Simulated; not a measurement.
# 11B nuclear quadrupole resonance in Sr3ScB3O9

Cell: a Materials Project structure (computed, not necessarily an observed phase).

```cif
data_Sr3ScB3O9
_symmetry_space_group_name_H-M 'R-3:H'
_symmetry_Int_Tables_number 148
_cell_length_a 12.1252
_cell_length_b 12.1252
_cell_length_c 9.2077
_cell_angle_alpha 90.000
_cell_angle_beta 90.000
_cell_angle_gamma 120.000
loop_
_atom_site_label
_atom_site_type_symbol
_atom_site_symmetry_multiplicity
_atom_site_Wyckoff_symbol
_atom_site_fract_x
_atom_site_fract_y
_atom_site_fract_z
Sr Sr 18 f 0.1956 0.9025 0.6422
Sc7 Sc 3 a 0.0000 0.0000 0.0000
Sc8 Sc 3 b 0.0000 0.0000 0.5000
B B 18 f 0.9428 0.8066 0.7664
O15 O 18 f 0.2998 0.7881 0.5268
O17 O 18 f 0.0747 0.6726 0.4810
O23 O 18 f 0.8882 0.0533 0.6198
```

One atom of each set is listed; the run and its k-mesh use a cell of 32 atoms with edges of 7.64, 7.64, 7.64 Å.

Computed with an electronic-structure code: DFT, PBE, plane waves and PAW, scalar-relativistic, 420 eV cutoff, Γ-centred 4×4×4 k-points, Fermi–Dirac smearing 0.02 eV.

11B: I = 3/2, Q = 40.59 mb (year-2017 value). Static lattice, zero field.

Problem. Predict the zero-field 11B lines of each site.

Solution. For I = 3/2 there is one line, ν = (|C_Q|/2)(1 + η²/3)^½.

| site | atoms | V_zz (10²¹ V/m²) | C_Q (MHz) | η | line frequencies (MHz) |
| --- | --- | --- | --- | --- | --- |
| B | 6 | 2.57 | 2.52 | 0.17 | 1.27 |

Problem. And for 10B (I = 3, Q = 84.59 mb) on B?

Solution. C_Q scales with Q to 5.25 MHz, with lines at 0.00014, 0.0130, 0.182, 0.183, 0.365, 0.698, 0.711, 0.880, 0.893, 1.30, 1.30, 1.31, 1.31 MHz.

At B V_zz stands upright on the plane through its three neighbours (within 1°).

The largest force is 0.3 eV/Å, so the atoms aren't at the calculated equilibrium and relaxing them would move these values.

Cost: the run behind this (32 atoms in its input) took 1.7 min of wall time on one thread of Arm Neoverse V1. Launch command: `dft run input.yaml --threads 1 --pin off --max-ram 2560MiB --backend cpu --events-out ev --progress --plain --runs-dir out`. The host was shared, so the time is rough. The program was a development build.
